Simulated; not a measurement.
# TiTe: starts and ends of a spin-polarised SCF

Wanted: the lowest electronic state of TiTe in this cell. One SCF may end in a higher state, so several starts are tried. The cell (4 atoms) is TiTe in the deposited crystal structure (space group P6_3/mmc). Source: COD entry 1539681, which need not be the ambient phase.

Computed with an electronic-structure code (DFT PBE+U, PAW, plane waves, scalar-relativistic; U − J = 3 eV on Ti d, unless a step's input says otherwise).

### 1 Starting point

The structure is hexagonal, space group P6_3/mmc (No. 194). The conventional cell has a = 3.842 Å, b = 3.842 Å, c = 6.403 Å, α = 90.00°, β = 90.00°, γ = 120.00°. Te (site symmetry -6m2) has 6 Ti at 2.74 Å as nearest neighbours. Ti (site symmetry -3m) has 6 Te at 2.74 Å as nearest neighbours.

Structure file:

```
CELL_PARAMETERS angstrom
3.84200 0.00000 0.00000
-1.92100 3.32727 0.00000
0.00000 0.00000 6.40300
ATOMIC_POSITIONS crystal
Te 0.33333 0.66667 0.25000
Te 0.66667 0.33333 0.75000
Ti 0.00000 0.00000 0.00000
Ti 0.00000 0.00000 0.50000
```

Labels such as Ti4 number the atoms in the order of the input file.

The first starts: parallel moments, plain SCF; opposed moments +-, plain SCF; no spin polarisation; spin on, no moments given (the program may seed its own), plain SCF. Further starts follow from what these give.

“Plain SCF” means no search for lower states. 

Site moments are integrals over atomic spheres and don't add up to the total.

### 2 Parallel moments, plain SCF

Contents of input.yaml:

```yaml
crystal:
  lattice:
    - [3.84200017, 0.0, 0.0]
    - [-1.92100009, 3.32726975, 0.0]
    - [0.0, 0.0, 6.403]
  atoms:
    - { symbol: Te, position: [0.33333333, 0.66666667, 0.25] }
    - { symbol: Te, position: [0.66666667, 0.33333333, 0.75] }
    - { symbol: Ti, position: [0.0, 0.0, 0.0], spin: 1.0 }
    - { symbol: Ti, position: [0.0, 0.0, 0.5], spin: 1.0 }
magnetization:
  spin_polarized: true
hamiltonian:
  xc: pbe
  pseudopotentials: { kind: paw }
  hubbard: { sites: [{ species: Ti, l: d, u_eff: 3.0 }] }
basis:
  ecutwfc: 420
kpoints:
  mp_grid: { grid: [7, 7, 4] }
scf:
  occupations: { method: fermi_dirac, width: 0.1 }
  lower_state_search: "off"
output:
  forces: true
  stress: true
```

Output, cut to the lines that bear on the results:

```text
Te: projections on atomic orbitals take those of the free atom [Kr] 4d10 5s2 5p4, of charge +0.00 (hamiltonian.pseudopotentials.projection_atoms); the dataset's partial waves leave at most 7.8e-6 of an orbital's norm unspanned inside its sphere
Ti: projections on atomic orbitals take those of the free atom [Ne] 3s2 3p6 3d2 4s2, of charge +0.00 (hamiltonian.pseudopotentials.projection_atoms); the dataset's partial waves leave at most 4.1e-7 of an orbital's norm unspanned inside its sphere
[...]
Pseudopotentials: kind: paw
Pseudopotential: Te, paw, valence charge 16, recommended cutoff 420 eV (normal), Te.paw
Pseudopotential: Ti, paw, valence charge 12, recommended cutoff 420 eV (normal), Ti.paw
Functional definition: PBE
[...]
Crystal: 4 atoms, lattice volume = 81.852 Å³
Basis set: ecut = 420 eV, 1617 PW (Γ), exchange–correlation on 54×54×90 points (8 copies of the dense FFT grid, shifted against one another)
Bands: 35, of which v1, the nominal top of the filled ones, is band 28 counted from 1 (27 counted from 0)
Symmetry: 24 space group operations
Space group: P63/mmc (ITA 194), of the structure as read, at distance tolerance 4.3e-5 Å
Magnetic group: BNS 194.263 (UNI 1493), of the structure as read, at distance tolerance 4.3e-5 Å
k-points: 24 of 196
[...]
Starting moments: Σ|m| = 2 μB on 2 of 4 sites
[...]
SCF iter  19: F=-18956.319790 eV  HF=-18956.319790 eV  |F-HF|=2.82e-9  |Δ(HF+E_count)|=   3.88e-7  Δρ=5.89e-6 (↑5.89e-6 ↓3.68e-6)  dr2=5.47e-8  dr2_m=5.37e-9  M=3.963 μB ∫|m|=4.174 μB  ethr=1.79e-10  ⟨swp⟩=2.6  Hψ=6280  notcnv=0
the last iteration of the SCF fills more bands at one k-point than at another: 30 at σ=↑ k=2 and 31 at σ=↑ k=0; 26 at every k-point of σ=↓ (a band counts as filled where it holds over half of its capacity, the bands of one level by their mean; [...]
SCF converged after 19 iterations
Magnetization: 3.9625 μB (29.9813 up, 26.0187 down)
Absolute magnetization: 4.1770 μB (∫|ρ↑−ρ↓|, with the PAW one-centre terms)
Spin contamination: 0.0419 ħ² per cell (⟨S²⟩ above its minimum at these occupations)
Per-site moments (μB) at R_I (Å): [(-0.039289439189031314, 1.1283758115272413), (-0.03928943918903109, 1.1283758115272413), (1.5702557361294227, 1.1283758115272413), (1.570255736129423, 1.1283758115272413)]
Free energy (F): -18956.319790 eV
[...]
E sigma→0 (E₀):  -18956.304328 eV
Entropy (-TS):   -0.030924 eV (-7.731 meV/atom)
Fermi energy:    14.510864 eV
[...]
--- Forces (eV/Å), atoms counted from 1 ---
  atom   1  Te    -0.00000000    -0.00000000    -0.00000000
  atom   2  Te     0.00000000     0.00000000     0.00000000
  atom   3  Ti     0.00000000     0.00000000     0.00000000
  atom   4  Ti     0.00000000    -0.00000000     0.00000000
[...]
--- Stress (GPa, compression-positive) ---
       22.331323       0.000000      -0.000000
        0.000000      22.331323       0.000000
       -0.000000       0.000000      25.330582
  P = ⅓ Tr σ = 23.3311 GPa (233.311 kbar)
Occupation matrices written to <dir>
```

Wall time 35 s (2 threads of an x86-64 CPU, shared host); peak memory 0.51 GiB.

The state reached is ferromagnetic, site moments Ti3 1.57, Ti4 1.57 μB, total 3.96 μB per cell, no gap on the k-mesh.

### 3 Opposed moments +-, plain SCF

Edit input.yaml of step 2 so:

```diff
@@ -9,3 +9,3 @@
     - { symbol: Ti, position: [0.0, 0.0, 0.0], spin: 1.0 }
-    - { symbol: Ti, position: [0.0, 0.0, 0.5], spin: 1.0 }
+    - { symbol: Ti, position: [0.0, 0.0, 0.5], spin: -1.0 }
 magnetization:
```

Output:

```text
[... 14 lines as in an earlier run ...]
Symmetry: 12 space group operations
Space group: P-3m1 (ITA 164), of the structure as read, at distance tolerance 4.3e-5 Å
Magnetic group: BNS 194.269 (UNI 1499), of the structure as read, at distance tolerance 4.3e-5 Å
k-points: 28 of 196
[... 6 lines as in an earlier run ...]
Starting moments: Σ|m| = 2 μB on 2 of 4 sites
Starting magnetic order: altermagnet, g-wave, bulk spin-momentum locking; spin-degenerate planes through Γ normal to [0 0 1], [1 -1 0], [1 2 0], [2 1 0] of the run's lattice
[... 2 lines as in an earlier run ...]
iter 1 solved again at ethr=8.52e-4 eV; its pass at ethr=3.10e-3 eV (dr2=4.77e-1 eV) is discarded
SCF iter   1: F=—  HF=-18954.677098 eV  |F-HF|=—  |Δ(HF+E_count)|=         —  Δρ=1.71e-2 (↑1.71e-2 ↓1.71e-2)  dr2=4.82e-1  dr2_m=1.06e-1  M=0.000 μB ∫|m|=2.069 μB  β_m=0.30  ethr=8.52e-4  ⟨swp⟩=1.0  Hψ=10546  notcnv=0
preconditioner: auto → Kerker (q_TF=auto, 2.561 Å⁻¹)  [metal: Δε(μ)=0.028 eV  Ē_g=6.932 eV  σ=0.100 eV  W_gap=0.07  n_scr=22 (ndim 8)  ℏωp=18.4 eV  f_vac=0.000  D(μ)=4.95/eV (n_scr^D=42)]
[... 1 line as in an earlier run ...]
SCF iter   2: F=—  HF=-18954.947655 eV  |F-HF|=—  |Δ(HF+E_count)|=   2.71e-1  Δρ=1.23e-2 (↑1.23e-2 ↓1.23e-2)  dr2=3.07e-1  dr2_m=4.92e-2  M=0.000 μB ∫|m|=2.279 μB  β_m=1.00  ethr=8.52e-4  ⟨swp⟩=2.1  Hψ=2445  notcnv=0
SCF iter   3: F=—  HF=-18955.198611 eV  |F-HF|=—  |Δ(HF+E_count)|=   2.51e-1  Δρ=8.84e-3 (↑8.84e-3 ↓8.84e-3)  dr2=1.22e-1  dr2_m=3.78e-2  M=-0.000 μB ∫|m|=2.717 μB  β_m=1.00  ethr=5.48e-4  ⟨swp⟩=2.7  Hψ=3785  notcnv=0
SCF iter   4: F=—  HF=-18955.376601 eV  |F-HF|=—  |Δ(HF+E_count)|=   1.78e-1  Δρ=5.76e-3 (↑5.76e-3 ↓5.75e-3)  dr2=2.55e-2  dr2_m=1.88e-2  M=0.000 μB ∫|m|=3.019 μB  β_m=1.00  ethr=2.18e-4  ⟨swp⟩=2.2  Hψ=3047  notcnv=0
SCF iter   5: F=—  HF=-18955.529209 eV  |F-HF|=—  |Δ(HF+E_count)|=   1.53e-1  Δρ=3.41e-3 (↑3.38e-3 ↓3.41e-3)  dr2=6.75e-3  dr2_m=6.31e-3  M=-0.001 μB ∫|m|=3.196 μB  β_m=1.00  ethr=4.56e-5  ⟨swp⟩=2.3  Hψ=3468  notcnv=0
SCF iter   6: F=—  HF=-18955.649988 eV  |F-HF|=—  |Δ(HF+E_count)|=   1.21e-1  Δρ=2.44e-3 (↑2.44e-3 ↓2.40e-3)  dr2=1.84e-3  dr2_m=3.46e-3  M=0.001 μB ∫|m|=3.309 μB  β_m=1.00  ethr=1.21e-5  ⟨swp⟩=2.0  Hψ=4092  notcnv=0
SCF iter   7: F=—  HF=-18955.742161 eV  |F-HF|=—  |Δ(HF+E_count)|=   9.22e-2  Δρ=2.46e-3 (↑2.39e-3 ↓2.46e-3)  dr2=2.94e-3  dr2_m=2.85e-3  M=-0.001 μB ∫|m|=3.384 μB  β_m=0.30  ethr=3.29e-6  ⟨swp⟩=2.0  Hψ=3686  notcnv=0
Mixer restart at iter 7: flushing history
spin-set hold released at iteration 7 (site moments contracting): the magnetisation degrees of freedom join the quasi-Newton model from the next iteration; the mixer history was flushed
SCF iter   8: F=—  HF=-18955.822367 eV  |F-HF|=—  |Δ(HF+E_count)|=   8.02e-2  Δρ=4.32e-3 (↑4.32e-3 ↓4.31e-3)  dr2=1.17e-2  dr2_m=8.19e-3  M=0.000 μB ∫|m|=3.438 μB  β_m=0.65  ethr=3.29e-6  ⟨swp⟩=2.0  Hψ=2482  notcnv=0
SCF iter   9: F=—  HF=-18955.975986 eV  |F-HF|=—  |Δ(HF+E_count)|=   1.54e-1  Δρ=6.95e-3 (↑6.93e-3 ↓6.95e-3)  dr2=3.48e-2  dr2_m=1.90e-2  M=-0.000 μB ∫|m|=3.531 μB  β_m=0.20  ethr=3.29e-6  ⟨swp⟩=2.1  Hψ=4134  notcnv=0
SCF iter  10: F=—  HF=-18956.074618 eV  |F-HF|=—  |Δ(HF+E_count)|=   9.86e-2  Δρ=4.40e-3 (↑4.40e-3 ↓3.97e-3)  dr2=1.47e-2  dr2_m=6.70e-3  M=0.007 μB ∫|m|=3.550 μB  β_m=0.26  ethr=3.29e-6  ⟨swp⟩=2.4  Hψ=4146  notcnv=0
SCF iter  11: F=—  HF=-18956.245973 eV  |F-HF|=—  |Δ(HF+E_count)|=   1.71e-1  Δρ=2.02e-3 (↑2.02e-3 ↓1.94e-3)  dr2=8.46e-3  dr2_m=3.15e-4  M=-0.004 μB ∫|m|=3.643 μB  β_m=0.66  ethr=3.29e-6  ⟨swp⟩=3.2  Hψ=4531  notcnv=0
SCF iter  12: F=—  HF=-18955.736471 eV  |F-HF|=—  |Δ(HF+E_count)|=   5.10e-1  Δρ=1.47e-2 (↑1.47e-2 ↓1.46e-2)  dr2=1.24e-1  dr2_m=8.19e-2  M=0.000 μB ∫|m|=3.754 μB  β_m=0.83  ethr=3.29e-6  ⟨swp⟩=3.2  Hψ=5809  notcnv=0  recentre
SCF iter  13: F=—  HF=-18956.246674 eV  |F-HF|=—  |Δ(HF+E_count)|=   5.10e-1  Δρ=2.82e-3 (↑2.58e-3 ↓2.82e-3)  dr2=7.03e-3  dr2_m=2.45e-3  M=-0.003 μB ∫|m|=3.655 μB  β_m=0.81  ethr=3.29e-6  ⟨swp⟩=4.1  Hψ=6568  notcnv=0  defer=4
SCF iter  14: F=—  HF=-18956.252923 eV  |F-HF|=—  |Δ(HF+E_count)|=   6.25e-3  Δρ=2.67e-3 (↑2.65e-3 ↓2.67e-3)  dr2=4.81e-3  dr2_m=2.61e-3  M=-0.000 μB ∫|m|=3.663 μB  β_m=0.90  ethr=3.29e-6  ⟨swp⟩=2.1  Hψ=2891  notcnv=0  defer=4
SCF iter  15: F=—  HF=-18956.276983 eV  |F-HF|=—  |Δ(HF+E_count)|=   2.41e-2  Δρ=4.35e-4 (↑3.99e-4 ↓4.35e-4)  dr2=1.54e-4  dr2_m=6.67e-5  M=0.000 μB ∫|m|=3.691 μB  β_m=0.95  ethr=3.29e-6  ⟨swp⟩=2.4  Hψ=3959  notcnv=0  defer=4
SCF iter  16: F=—  HF=-18956.277067 eV  |F-HF|=—  |Δ(HF+E_count)|=   8.41e-5  Δρ=2.68e-4 (↑2.64e-4 ↓2.68e-4)  dr2=4.56e-5  dr2_m=2.56e-5  M=-0.000 μB ∫|m|=3.687 μB  β_m=0.98  ethr=2.74e-7  ⟨swp⟩=2.1  Hψ=3605  notcnv=0  defer=4
SCF iter  17: F=—  HF=-18956.277227 eV  |F-HF|=—  |Δ(HF+E_count)|=   1.60e-4  Δρ=1.35e-4 (↑1.35e-4 ↓1.23e-4)  dr2=9.93e-6  dr2_m=6.00e-6  M=0.000 μB ∫|m|=3.687 μB  β_m=0.99  ethr=8.14e-8  ⟨swp⟩=2.0  Hψ=3460  notcnv=0  defer=4
SCF iter  18: F=—  HF=-18956.277286 eV  |F-HF|=—  |Δ(HF+E_count)|=   5.96e-5  Δρ=1.49e-5 (↑9.64e-6 ↓1.49e-5)  dr2=3.05e-7  dr2_m=6.41e-8  M=0.000 μB ∫|m|=3.688 μB  β_m=0.99  ethr=1.77e-8  ⟨swp⟩=2.0  Hψ=3565  notcnv=0  defer=4
iter 19 did not close the SCF: its close was put off for a magnetic moment that had not settled (scf_convergence_deferred on its scf_iter line)
SCF iter  19: F=-18956.277286 eV  HF=-18956.277286 eV  |F-HF|=5.73e-8  |Δ(HF+E_count)|=   1.18e-7  Δρ=5.43e-6 (↑5.43e-6 ↓4.88e-6)  dr2=2.88e-8  dr2_m=8.43e-9  M=0.000 μB ∫|m|=3.688 μB  β_m=0.96  ethr=1.79e-10  ⟨swp⟩=2.8  Hψ=7397  notcnv=0
SCF iter  20: F=-18956.277286 eV  HF=-18956.277286 eV  |F-HF|=8.44e-10  |Δ(HF+E_count)|=   1.04e-7  Δρ=1.62e-6 (↑1.62e-6 ↓1.08e-6)  dr2=4.52e-9  dr2_m=4.46e-10  M=0.000 μB ∫|m|=3.688 μB  ethr=5.15e-11  ⟨swp⟩=2.0  Hψ=6727  notcnv=0
the last iteration of the SCF fills more bands at one k-point than at another: 28 at σ=↑ k=1 and 29 at σ=↑ k=0; 28 at σ=↓ k=1 and 29 at σ=↓ k=0 (a band counts as filled where it holds over half of its capacity, the bands of one level by their mean; [...]
SCF 1 converged in 20 iterations: F = -18956.277286 eV  dr2 = 4.52e-9
SCF converged after 20 iterations
Magnetization: 0.0000 μB (28.0000 up, 28.0000 down)
Absolute magnetization: 3.6883 μB (∫|ρ↑−ρ↓|, with the PAW one-centre terms)
Spin contamination: 1.9130 ħ² per cell (⟨S²⟩ above its minimum at these occupations)
Per-site moments (μB) at R_I (Å): [(-1.1145087815333657e-7, 1.1283758115272413), (-1.1145087799163412e-7, 1.1283758115272413), (1.440187506228113, 1.1283758115272413), (-1.4401805779196701, 1.1283758115272413)]
Free energy (F): -18956.277286 eV
Harris-Foulkes:  -18956.277286 eV  (|F-HF|=8.44e-10)
Internal energy: -18956.260196 eV  (E = F + TS)
E sigma→0 (E₀):  -18956.268741 eV
Entropy (-TS):   -0.017090 eV (-4.272 meV/atom)
Fermi energy:    14.374050 eV
--- Per-component energies (eV) ---
  E_band       = -656.509987
  E_kinetic    = 923.496535
  E_local      = -3595.951495  (includes V_loc(G=0)·N_el)
  E_nonlocal   = -593.577881
  E_hartree    = 2092.091197
  E_xc         = -449.714380
  E_vxc        = -460.626375  (∫ρ·V_xc dr)
  E_hubbard    = 3.353733  (on-site DFT+U / exact-exchange correction)
  E_vhub       = -2.359120  (the Hubbard potential's part of the band-sum identity)
  E_paw        = -11427.029142  (= ΣΔE_a)
  E_vpaw       = -1111.673241  (= ΣTr[D̂ρ^β])
  E_aug_tail   = -0.000177  (compensation charges beyond the density's cutoff)
  E_ewald      = -5908.928587
  E_smearing   = -0.017090  (= −TS)
  E_closure    = 0.000000  (closes the sum)
  Σ components = -18956.277286   (vs F -18956.277286, Δ=0.00e0)
--- Forces (eV/Å), atoms counted from 1 ---
  atom   1  Te    -0.00000000    -0.00000000    -0.00002681
  atom   2  Te     0.00000000     0.00000000     0.00002681
  atom   3  Ti     0.00000000    -0.00000000     0.00000000
  atom   4  Ti     0.00000000     0.00000000     0.00000000
  max |Σ_I F_I| component: 4.63e-18 eV/Å
--- Stress (GPa, compression-positive) ---
       22.926294       0.000000      -0.000000
        0.000000      22.926294       0.000000
       -0.000000       0.000000      24.489595
  P = ⅓ Tr σ = 23.4474 GPa (234.474 kbar)
Occupation matrices written to <dir>
```

Run time: 21 s. Hardware: 2 threads of an x86-64 CPU, shared host; peak memory 0.54 GiB.

End: antiferromagnetic (magnetic neighbours of Ti3 with a moment over 0.3 of its own that point the other way: 2 of 2 at 3.20 Å, 0 of 6 at 3.84 Å), site moments Ti3 1.44, Ti4 -1.44 μB, total 0.00 μB per cell, no gap on the k-mesh. It lies 10.6 meV/atom above the lowest state so far (step 2).

### 4 No spin polarisation

Edit input.yaml of step 3 so:

```diff
@@ -8,6 +8,4 @@
     - { symbol: Te, position: [0.66666667, 0.33333333, 0.75] }
-    - { symbol: Ti, position: [0.0, 0.0, 0.0], spin: 1.0 }
-    - { symbol: Ti, position: [0.0, 0.0, 0.5], spin: -1.0 }
-magnetization:
-  spin_polarized: true
+    - { symbol: Ti, position: [0.0, 0.0, 0.0] }
+    - { symbol: Ti, position: [0.0, 0.0, 0.5] }
 hamiltonian:
```

Output, cut to the lines that bear on the results:

```text
[... 13 lines as in an earlier run ...]
Bands: 32, of which v1, the nominal top of the filled ones, is band 28 counted from 1 (27 counted from 0)
[... 8 lines as in an earlier run ...]
[...]
[... 2 lines as in an earlier run ...]
SCF iter   1: F=—  HF=-18955.420445 eV  |F-HF|=—  |Δ(HF+E_count)|=         —  Δρ=5.09e-2  dr2=3.82e0  ethr=3.10e-3  ⟨swp⟩=5.7  Hψ=6951  notcnv=0
[...]
SCF iter  11: F=-18954.952302 eV  HF=-18954.952302 eV  |F-HF|=3.97e-9  |Δ(HF+E_count)|=   1.76e-8  Δρ=3.21e-6  dr2=1.09e-8  ethr=1.79e-10  ⟨swp⟩=4.0  Hψ=2591  notcnv=0
the last iteration of the SCF fills more bands at one k-point than at another: 27 at k=6 and 31 at k=0 (a band counts as filled where it holds over half of its capacity, the bands of one level by their mean; [...]
SCF converged after 11 iterations
Free energy (F): -18954.952302 eV
[...]
E sigma→0 (E₀):  -18954.882708 eV
Entropy (-TS):   -0.139188 eV (-34.797 meV/atom)
Fermi energy:    14.888187 eV
[...]
--- Forces (eV/Å), atoms counted from 1 ---
  atom   1  Te     0.00000000    -0.00000000    -0.00000000
  atom   2  Te     0.00000000     0.00000000     0.00000000
  atom   3  Ti     0.00000000    -0.00000000    -0.00000000
  atom   4  Ti     0.00000000    -0.00000000     0.00000000
[...]
--- Stress (GPa, compression-positive) ---
        8.795202       0.000000      -0.000000
        0.000000       8.795202       0.000000
       -0.000000       0.000000      15.200326
  P = ⅓ Tr σ = 10.9302 GPa (109.302 kbar)
Occupation matrices written to <dir>
```

Wall time 9.9 s (2 threads of an x86-64 CPU, shared host); peak memory 0.46 GiB.

Result: non-magnetic (no spin polarisation), no gap on the k-mesh. Against step 2, the lowest until now, it is 342 meV/atom higher.

### 5 Spin on, no moments given (the program may seed its own), plain SCF

Edit input.yaml of step 4 so:

```diff
@@ -24 +24,3 @@
   stress: true
+magnetization:
+  spin_polarized: true
```

Output, cut to the lines that bear on the results:

```text
[... 13 lines as in an earlier run ...]
Bands: 34, of which v1, the nominal top of the filled ones, is band 28 counted from 1 (27 counted from 0)
[... 8 lines as in an earlier run ...]
[...]
[... 2 lines as in an earlier run ...]
SCF iter   1: F=—  HF=-18955.420437 eV  |F-HF|=—  |Δ(HF+E_count)|=         —  Δρ=2.54e-2 (↑2.54e-2 ↓2.54e-2)  dr2=3.82e0  dr2_m=0.00e0  M=0.000 μB ∫|m|=0.000 μB  β_m=0.30  ethr=3.10e-3  ⟨swp⟩=5.7  Hψ=3470  notcnv=0
[...]
[... 1 line as in an earlier run ...]
[...]
SCF iter  14: F=-18956.319790 eV  HF=-18956.319790 eV  |F-HF|=2.33e-8  |Δ(HF+E_count)|=   4.80e-7  Δρ=5.26e-6 (↑5.26e-6 ↓4.14e-6)  dr2=1.32e-8  dr2_m=8.09e-9  M=3.962 μB ∫|m|=4.174 μB  ethr=1.79e-10  ⟨swp⟩=4.2  Hψ=5028  notcnv=0
[... 1 line as in an earlier run ...]
[...]
SCF converged after 14 iterations
Magnetization: 3.9625 μB (29.9812 up, 26.0188 down)
Absolute magnetization: 4.1769 μB (∫|ρ↑−ρ↓|, with the PAW one-centre terms)
Spin contamination: 0.0418 ħ² per cell (⟨S²⟩ above its minimum at these occupations)
Per-site moments (μB) at R_I (Å): [(-0.03928332683853493, 1.1283758115272413), (-0.03928332683853479, 1.1283758115272413), (1.570246528631368, 1.1283758115272413), (1.5702465286313667, 1.1283758115272413)]
Free energy (F): -18956.319790 eV
[...]
E sigma→0 (E₀):  -18956.304327 eV
Entropy (-TS):   -0.030925 eV (-7.731 meV/atom)
Fermi energy:    14.510840 eV
[... 28 lines left out: energy terms, forces, stress ...]
Occupation matrices written to <dir>
```

Wall time 17 s (2 threads of an x86-64 CPU, shared host); peak memory 0.51 GiB.

This is the state of step 2 again (ferromagnetic), after 14 iterations.

### 6 Parallel moments scaled by 0.1, plain SCF

Edit input.yaml of step 5 so:

```diff
@@ -8,4 +8,6 @@
     - { symbol: Te, position: [0.66666667, 0.33333333, 0.75] }
-    - { symbol: Ti, position: [0.0, 0.0, 0.0] }
-    - { symbol: Ti, position: [0.0, 0.0, 0.5] }
+    - { symbol: Ti, position: [0.0, 0.0, 0.0], spin: 0.1 }
+    - { symbol: Ti, position: [0.0, 0.0, 0.5], spin: 0.1 }
+magnetization:
+  spin_polarized: true
 hamiltonian:
@@ -24,3 +26 @@
   stress: true
-magnetization:
-  spin_polarized: true
```

Output, cut to the lines that bear on the results:

```text
[... 24 lines as in an earlier run ...]
Starting moments: Σ|m| = 0.2 μB on 2 of 4 sites
[... 2 lines as in an earlier run ...]
[...]
SCF iter   1: F=—  HF=-18954.690310 eV  |F-HF|=—  |Δ(HF+E_count)|=         —  Δρ=1.40e-2 (↑1.40e-2 ↓1.35e-2)  dr2=6.09e-1  dr2_m=7.91e-4  M=0.234 μB ∫|m|=0.247 μB  β_m=1.00  ethr=1.08e-3  ⟨swp⟩=1.0  Hψ=8671  notcnv=0
[...]
[... 1 line as in an earlier run ...]
[...]
spin-set hold released at iteration 16 (site moments' squared step at or under half its running peak, from the soft ceiling on): the magnetisation degrees of freedom join the quasi-Newton model from the next iteration; the mixer history was flushed
[...]
SCF iter  25: F=-18956.319790 eV  HF=-18956.319790 eV  |F-HF|=7.35e-10  |Δ(HF+E_count)|=   7.21e-9  Δρ=2.58e-6 (↑2.58e-6 ↓1.34e-6)  dr2=7.82e-9  dr2_m=1.17e-9  M=3.963 μB ∫|m|=4.174 μB  ethr=1.79e-10  ⟨swp⟩=4.0  Hψ=4905  notcnv=0
[... 1 line as in an earlier run ...]
[...]
SCF converged after 25 iterations
Magnetization: 3.9625 μB (29.9813 up, 26.0187 down)
Absolute magnetization: 4.1770 μB (∫|ρ↑−ρ↓|, with the PAW one-centre terms)
Spin contamination: 0.0419 ħ² per cell (⟨S²⟩ above its minimum at these occupations)
Per-site moments (μB) at R_I (Å): [(-0.039292243998783546, 1.1283758115272413), (-0.039292243998783546, 1.1283758115272413), (1.5702830929483496, 1.1283758115272413), (1.570283092948349, 1.1283758115272413)]
Free energy (F): -18956.319790 eV
[...]
E sigma→0 (E₀):  -18956.304332 eV
Entropy (-TS):   -0.030916 eV (-7.729 meV/atom)
Fermi energy:    14.510842 eV
[... 28 lines left out: energy terms, forces, stress ...]
Occupation matrices written to <dir>
```

Wall time 15 s (2 threads of an x86-64 CPU, shared host); peak memory 0.52 GiB.

Nothing new: the 25 iterations lead to the state found in step 2 (ferromagnetic).

### 7 Moments +- scaled by 1.4, plain SCF

Edit input.yaml of step 6 so:

```diff
@@ -8,4 +8,4 @@
     - { symbol: Te, position: [0.66666667, 0.33333333, 0.75] }
-    - { symbol: Ti, position: [0.0, 0.0, 0.0], spin: 0.1 }
-    - { symbol: Ti, position: [0.0, 0.0, 0.5], spin: 0.1 }
+    - { symbol: Ti, position: [0.0, 0.0, 0.0], spin: 1.4 }
+    - { symbol: Ti, position: [0.0, 0.0, 0.5], spin: -1.4 }
 magnetization:
```

Output, cut to the lines that bear on the results:

```text
[... 13 lines as in an earlier run ...]
Bands: 36, of which v1, the nominal top of the filled ones, is band 28 counted from 1 (27 counted from 0)
[... 10 lines as in an earlier run ...]
Starting moments: Σ|m| = 2.8 μB on 2 of 4 sites
Starting magnetic order: altermagnet, g-wave, bulk spin-momentum locking; spin-degenerate planes through Γ normal to [0 0 1], [1 -1 0], [1 2 0], [2 1 0] of the run's lattice
[... 2 lines as in an earlier run ...]
[...]
SCF iter   1: F=—  HF=-18954.627219 eV  |F-HF|=—  |Δ(HF+E_count)|=         —  Δρ=2.11e-2 (↑2.11e-2 ↓2.11e-2)  dr2=4.41e-1  dr2_m=2.37e-1  M=0.000 μB ∫|m|=2.794 μB  β_m=0.30  ethr=7.79e-4  ⟨swp⟩=1.0  Hψ=10813  notcnv=0
[...]
[... 1 line as in an earlier run ...]
[...]
[... 1 line as in an earlier run ...]
[...]
SCF iter  24: F=-18956.277286 eV  HF=-18956.277286 eV  |F-HF|=2.16e-8  |Δ(HF+E_count)|=   2.10e-8  Δρ=4.34e-6 (↑4.34e-6 ↓1.96e-6)  dr2=3.32e-8  dr2_m=2.18e-9  M=0.000 μB ∫|m|=3.688 μB  ethr=1.79e-10  ⟨swp⟩=4.0  Hψ=5945  notcnv=0
[... 1 line as in an earlier run ...]
[...]
SCF converged after 24 iterations
Magnetization: 0.0000 μB (28.0000 up, 28.0000 down)
Absolute magnetization: 3.6883 μB (∫|ρ↑−ρ↓|, with the PAW one-centre terms)
Spin contamination: 1.9130 ħ² per cell (⟨S²⟩ above its minimum at these occupations)
Per-site moments (μB) at R_I (Å): [(-3.0143142957831917e-7, 1.1283758115272413), (-3.0143142932416095e-7, 1.1283758115272413), (1.4401940701246347, 1.1283758115272413), (-1.44017794432256, 1.1283758115272413)]
Free energy (F): -18956.277286 eV
[...]
E sigma→0 (E₀):  -18956.268742 eV
Entropy (-TS):   -0.017088 eV (-4.272 meV/atom)
Fermi energy:    14.374012 eV
[... 28 lines left out: energy terms, forces, stress ...]
Occupation matrices written to <dir>
```

Wall time 15 s (2 threads of an x86-64 CPU, shared host); peak memory 0.55 GiB.

The run ends in the same state as step 3 (antiferromagnetic); it took 24 iterations.

(Part 1 of 2 ends here.)
